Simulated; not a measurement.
# TlSn: one atom moved over a plane

Level of theory: DFT PBEsol, scalar-relativistic, plane waves, PAW. Settings: plane waves to 420 eV, k-mesh 14×14×12 (Γ-centred), Gaussian smearing 0.15 eV. Spin–orbit coupling is left out, which can shift energies with elements as heavy as these. No spin polarisation. Energies are free energies at this smearing, counted from the undisturbed cell; pressure is positive in compression.

The starting cell (as given, not relaxed at this level; it stands at -1.7 GPa, and it needn't be the usual structure):

```
Tl Sn
1.0
     3.61473    0.00000    0.00000
     0.00000    3.61473    0.00000
     0.00000    0.00000    4.37500
Tl Sn
1 1
Direct
  0.00000 0.00000 0.00000
  0.50000 0.50000 0.50000
```

Atom 1 (Tl) is moved by p along (0.000, 1.000, 0.000) and q along (0.000, 0.000, 1.000) (Å), all else fixed. Points are written (p, q).

Energy above the undisturbed cell in eV/cell (a dash: not computed):

```csv
p \ q,-0.200,-0.100,0.000,0.100,0.200
-0.200,0.07,0.03,0.02,0.03,0.07
-0.100,0.05,0.02,0.00,0.02,0.05
0.000,0.04,0.01,0.00,0.01,0.04
0.100,0.05,0.02,0.00,0.02,0.05
0.200,0.07,0.03,0.02,0.03,0.07
```

Pressure in GPa:

```
 p \ q  -0.200  -0.100  0.000  0.100  0.200
-0.200    -1.0    -1.4   -1.5   -1.4   -1.0
-0.100    -1.2    -1.5   -1.7   -1.5   -1.2
 0.000    -1.2    -1.6   -1.7   -1.6   -1.2
 0.100    -1.2    -1.5   -1.7   -1.5   -1.2
 0.200    -1.0    -1.4   -1.5   -1.4   -1.0
```

Cost: 9 of the runs behind this (PBEsol single point; inputs of 2 atoms) took 13 to 65 s of wall time each (median 60 s), on one thread of Arm Neoverse V1. Launch command: `dft run input.yaml --threads 1 --pin off --max-ram 2560MiB --backend cpu --events-out ev --progress --plain --runs-dir out`. The hosts were shared with other jobs. The program was a development build.
